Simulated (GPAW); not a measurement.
Crystal: Fe.

```
Fe
1.0
    -1.44300    1.44300    1.44300
     1.44300   -1.44300    1.44300
     1.44300    1.44300   -1.44300
Fe
1
Direct
  0.00000 0.00000 0.00000
```

| Property | Result |
| --- | --- |
| Program | GPAW 26.7.0 |
| Task | relaxation of cell and atoms |
| Functional | PBEsol |
| Potentials or basis | PAW data sets generated in the run's folder for this functional |
| Cutoff | 600 eV |
| Basis | pw |
| k mesh | 13 × 13 × 13 |
| Occupations | fermi-dirac, width 0.05 eV |
| Spin | collinear spin, ferromagnetic start |
| Starting moments | [3.0] μB |

At the start: pressure -16.0 GPa; volume 12.02 Å³/atom.

Problem. How do energy, volume and symmetry change on relaxing?

Solution. Over 4 steps the energy falls by 60.5 meV/atom and the volume is 10.95 Å³/atom (-8.9 %); space group Im-3m (No. 229, to 0.05 Å); moment 2.07 μB per cell.

Step by step:
```
step  energy change (eV)  largest force (eV/Å)  pressure (GPa)  volume (Å³)
   1              0.0000                0.0000          -15.96        12.02
   2             -0.0475                0.0000           -8.69        11.42
   3             -0.0592                0.0000            2.83        10.81
   4             -0.0605                0.0000           -0.15        10.95
```

Final structure:
```
CELL_PARAMETERS angstrom
-1.39879 1.39879 1.39879
1.39879 -1.39879 1.39879
1.39879 1.39879 -1.39879
ATOMIC_POSITIONS crystal
Fe 0.00000 0.00000 0.00000
```

Caveat: each step starts from the last one's moments, so a moment once lost doesn't come back; the real-space grid changes only in steps as the cell moves.

Time and hardware: the PBEsol cell relaxation behind this took 78 s of wall time on one thread of Arm Neoverse V1. The host was shared with other jobs, which can slow a run.
